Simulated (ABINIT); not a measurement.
A calculation with ABINIT 10.8.3 (patched build) of TbZn (native input, structure typed inline):

File run.abi:

```
# Pseudopotentials
pp_dirpath "./"
pseudos "Tb.GGA_PBE-JTH.xml, Zn.GGA_PBE-JTH.xml"

# Structure
acell 3.566 3.566 3.566 Angstrom
rprim
     1.0000000000     0.0000000000     0.0000000000
     0.0000000000     1.0000000000     0.0000000000
     0.0000000000     0.0000000000     1.0000000000
ntypat 2
znucl 65 30
natom 2
typat 1 2
xcart
     0.0000000000     0.0000000000     0.0000000000
     1.7830000000     1.7830000000     1.7830000000 Angstrom

# Plane-wave basis
ecut 22.0
pawecutdg 44.0

# k points
kptopt 1
ngkpt 8 8 8
nshiftk 1
shiftk 0.0 0.0 0.0

# Exchange and correlation
ixc 11

# Bands and occupations
nband 24
occopt 3
tsmear 0.00183747

# Spin
nsppol 2
spinat
     0.0000000000     0.0000000000     6.0000000000
     0.0000000000     0.0000000000     0.0000000000

# SCF cycle
nstep 100
tolvrs 1.0e-9

# Output
iomode 3
prtwf 0
prtden 0
prteig 0
prtebands 0
```

Potentials or basis: JTH PAW PBE v2.0.

Run with:

```console
$ abinit run.abi > log 2>&1
```

Problem. Write the same calculation in another form: ASE script, structure typed inline.

Solution. As run:

File run.py:

```python
import json, os
import numpy as np
from ase.units import GPa
from ase.calculators.abinit import Abinit, AbinitProfile
from ase import Atoms

atoms = Atoms(['Tb', 'Zn'],
              cell=[[3.566, 0.0, 0.0], [0.0, 3.566, 0.0], [0.0, 0.0, 3.566]],
              scaled_positions=[[0.0, 0.0, 0.0], [0.5, 0.5, 0.5]],
              pbc=True)
atoms.set_initial_magnetic_moments([6.0, 0.0])

profile = AbinitProfile(command='abinit', pp_paths=[os.path.abspath('pseudos')])
params = dict(
    pps='pawxml', xc='PBE',
    ecut=598.6505,
    pawecutdg=1197.301,
    kptopt=1,
    ngkpt=[8, 8, 8],
    nshiftk=1,
    shiftk=[0.0, 0.0, 0.0],
    ixc=11,
    nband=24,
    occopt=3,
    tsmear=0.05,
    nstep=100,
    tolvrs=1e-09,
    prtwf=0,
    prtden=0,
)

atoms.calc = Abinit(profile=profile, directory='run', **params)
energy = atoms.get_potential_energy()
forces = atoms.get_forces()
stress = atoms.get_stress()
print(f'energy {energy:.6f} eV')
print('forces (eV/A)')
print(np.round(forces, 5))
print('stress (GPa, Voigt, tension positive)', np.round(stress / GPa, 4))
json.dump(dict(energy=energy, forces=forces.tolist(), stress=stress.tolist(), cell=atoms.cell.tolist(), frac=atoms.get_scaled_positions(wrap=False).tolist()), open('results.json', 'w'))
```

Potentials or basis: JTH PAW PBE v2.0.

The run is started by

```console
$ python run.py
```

Both were run:

|  | native input, structure typed inline | ASE script, structure typed inline |
| --- | --- | --- |
| Pressure | 1.4 GPa | 1.4 GPa |
| Band gap on the k mesh | none (metal or under the smearing width) | none (metal or under the smearing width) |
| Net moment | 6.21 μB per cell | 6.21 μB per cell |
| Site moments | Tb +5.96; Zn -0.00 μB | Tb +5.96; Zn -0.00 μB |
| Valence electrons inside the program's atomic spheres | Tb 16.52; Zn 10.77 | Tb 16.52; Zn 10.77 |

Keys that steer only the numerical path or the files written may differ.

Caveat: the magnetic or orbital state may not be the lowest; spin-orbit coupling is left out, which moves the levels of the heavy elements; without U or exact exchange the f levels are misplaced, which can close gaps and shift moments and volumes.

Cost: of two timed runs behind this (PBE single point; inputs of 2 atoms), the shorter took 4.4 min of wall time and the longer 5.9 min, on one thread of Arm Neoverse V1. The hosts were shared with other jobs, which can slow a run.
